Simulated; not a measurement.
## GdCo2B2: constraining the magnetisation

The cell (5 atoms) is GdCo2B2 as a measured crystal structure (space group I4/mmm). Sizeable forces remain on the atoms, so the positions aren't those of the computed minimum. The computed pressure is over 10 GPa in size, so the cell is far from the computed equilibrium volume (the chosen U may not suit it). Source: COD entry 1510995, which need not be the ambient phase.

```yaml
crystal:
  lattice:
    - [-1.81400, 1.81400, 4.95300]
    - [1.81400, -1.81400, 4.95300]
    - [1.81400, 1.81400, -4.95300]
  atoms:
    - { symbol: B, position: [0.37500, 0.37500, 0.00000] }
    - { symbol: B, position: [0.62500, 0.62500, 0.00000] }
    - { symbol: Gd, position: [0.00000, 0.00000, 0.00000] }
    - { symbol: Co, position: [0.75000, 0.25000, 0.50000] }
    - { symbol: Co, position: [0.25000, 0.75000, 0.50000] }
```

Numbers behind element symbols give the atom's place in this list.

Level of theory: DFT, PBE+U, PAW, plane waves, scalar-relativistic (development build ahead of 0.2.0).

```json
{
  "Hubbard term (Dudarev form)": "U − J = 3.32 eV on Co d; U − J = 5 eV on Gd f, on Löwdin-orthonormalised all-electron atomic orbitals",
  "Plane-wave cutoff": "420 eV",
  "k-point mesh": "5×5×7 (Γ-centred)",
  "Occupations": "Fermi–Dirac smearing, 0.05 eV"
}
```

Site moments are integrals over atomic spheres and don't add up to the total.

A static U favours moments and orbital order; the result depends on U and need not be the measured state. The U is a test value, not one fitted to this metal, and a U on a metal's d shells tends to overstate moments.

For a metal this mesh leaves errors of several meV/atom. The mesh has less symmetry than the lattice, which lowers the symmetry of the run.

Each run fixes N↑ − N↓ and starts with that moment spread in parallel over the Gd, Co atoms; no search for lower states follows. F is the free energy per cell, and F(lowest) that of the lowest run, the runs with a free moment included. A row is the solution that its start led to, not a proven minimum at that M. The run at M = 0 starts without moments and gives the spin-unpolarised solution; a state with cancelling moments wasn't tried, and may lie lower. The program warns that the SCF threshold is loose for stress, so pressures can be off by 0.1 GPa or more.

The run at M = 6.84 μB took 54 s on 2 threads of x86-64 server CPU, on a shared host, peak memory 0.63 GiB.

| fixed M (μB/cell) | F − F(lowest) (meV/cell) | moments of B1 B2 Gd3 Co4 Co5 (μB) | absolute moment (μB) | pressure (GPa) |
| --- | --- | --- | --- | --- |
| 0.00 | 9272 | 0.00 0.00 0.00 0.00 0.00 | 0.00 | -15.3 |
| 1.71 | 5603 | -0.12 -0.12 0.95 0.61 0.61 | 4.61 | -15.6 |
| 3.42 | 344 | 0.06 0.06 6.94 -1.79 -1.79 | 11.01 | -7.2 |
| 5.13 | 0 | 0.14 0.14 7.06 -1.29 -1.29 | 10.42 | -11.1 |
| 6.84 | 165 | 0.04 0.04 7.06 -0.30 -0.30 | 8.05 | -17.4 |
| 8.54 | 40 | -0.16 -0.16 7.00 0.94 0.94 | 9.54 | -13.9 |
| 10.25 | 190 | -0.12 -0.12 7.07 1.62 1.62 | 11.00 | -9.9 |
| 11.96 | 493 | 0.02 0.02 7.19 2.04 2.04 | 12.09 | -5.0 |
| 13.67 | 1874 | 0.23 0.23 7.36 2.19 2.25 | 13.67 | 4.2 |

The lowest fixed-moment run is the one at M = 5.13 μB (0 meV). With the constraint released: “parallel moments, free total moment [Gd3 7.00, Co4 3.00, Co5 3.00 μB]” ends at 9.53 μB, 22 meV; “parallel moments scaled by 0.1, free total moment [Gd3 0.70, Co4 0.30, Co5 0.30 μB]” ends at 7.42 μB, 176 meV (read as a possible saddle point). Even the best free run lies above a fixed-moment row, so it stopped in a local solution. No free run was started from the rows with opposed moments, so the zero need not be the lowest state of the cell. The rows don't fall on one smooth curve: runs end on different branches of solutions, so neighbouring rows can't be interpolated. The runs at M = 0.00, 3.42, 6.84, 10.25 μB read as a possible saddle point, so a lower state may exist there. The k-mesh has less symmetry than the lattice, and differences of a few meV aren't converged.
